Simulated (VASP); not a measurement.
## GaAs: equation of state with PBEsol

Crystal: GaAs.

```
As Ga
1.0
     3.99359    0.00000    0.00000
    -1.99680    3.45855    0.00000
     0.00000    0.00000    6.58611
As Ga
2 2
Direct
  0.66667 0.33333 0.87402
  0.33333 0.66667 0.37402
  0.66667 0.33333 0.49998
  0.33333 0.66667 0.99998
```

Measurements of this composition are mostly on another form, of space group No. 216.

| Quantity | Value |
| --- | --- |
| Program | VASP 6.6.1 |
| Task | equation of state |
| Functional | PBEsol |
| Potentials or basis | VASP PAW PBE potentials, release 64 (As, Ga_d) |
| Cutoff | 520 eV |
| k mesh | 8 × 8 × 4 |
| Occupations | fermi-dirac, width 0.05 eV |
| Spin | no spin polarisation |

```yaml
Equilibrium_volume: 22.69 Å³/atom
Bulk_modulus_at_fixed_shape_and_positions: 69 GPa
Pressure_derivative_of_the_bulk_modulus: 5.0
```

Energy against volume, from the lowest point:
```tsv
volume (Å³/atom)	energy (meV/atom)
21.377	18.29
21.832	7.48
22.287	1.57
22.742	0.00
23.197	2.30
23.652	8.02
24.106	16.76
```

All runs of the series together: 4.9 min on 1 thread of Intel(R) Xeon(R) Platinum 8488C (Sapphire Rapids), on a shared host.

Caveat: the cell was scaled at fixed shape and fractional positions, which overstates the stiffness of a crystal with free parameters, most of all of layers and chains; the PAW data sets were made with another functional, which shifts forces and pressure a little.
